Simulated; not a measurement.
The system is GaNi.

```
Ga Ni
1.0
     2.88600    0.00000    0.00000
     0.00000    2.88600    0.00000
     0.00000    0.00000    2.88600
Ga Ni
1 1
Cartesian
  0.0000 0.0000 0.0000
  1.4430 1.4430 1.4430
```

Base run:

* Program: an electronic-structure code
* Functional: PBE
* Potentials or basis: built-in PAW
* Cutoff: 420 eV (not typed: the program's choice for these potentials)
* k mesh: 8 × 8 × 8
* Occupations: fermi-dirac, width 0.05 eV
* Spin: collinear spin, ferromagnetic start
* Starting moments: [0.0, 1.2] μB
* Fixed moment: 1.2 μB

Its results: pressure 14.4 GPa; site moments Ga +0.15; Ni +0.87 μB.

Question: The run is repeated on the same cell with these changes: fixed moment from 1.2 μB to 0.2 μB; moments at the start from [0.0, 1.2] to [0.0, 0.2]. What comes out?

Answer: Pressure 5.7 GPa; site moments Ga +0.02; Ni +0.16 μB.

Caveats: the total moment is fixed, so each spin has its own Fermi level; the thresholds are loose for stress.

Run times: of two timed runs behind this (PBE single point; inputs of 2 atoms), the shorter needed 1.2 s of wall time and the longer 1.3 s, on 2 threads of Arm Neoverse V2. The hosts were shared, so the times are rough. The program was a development build.
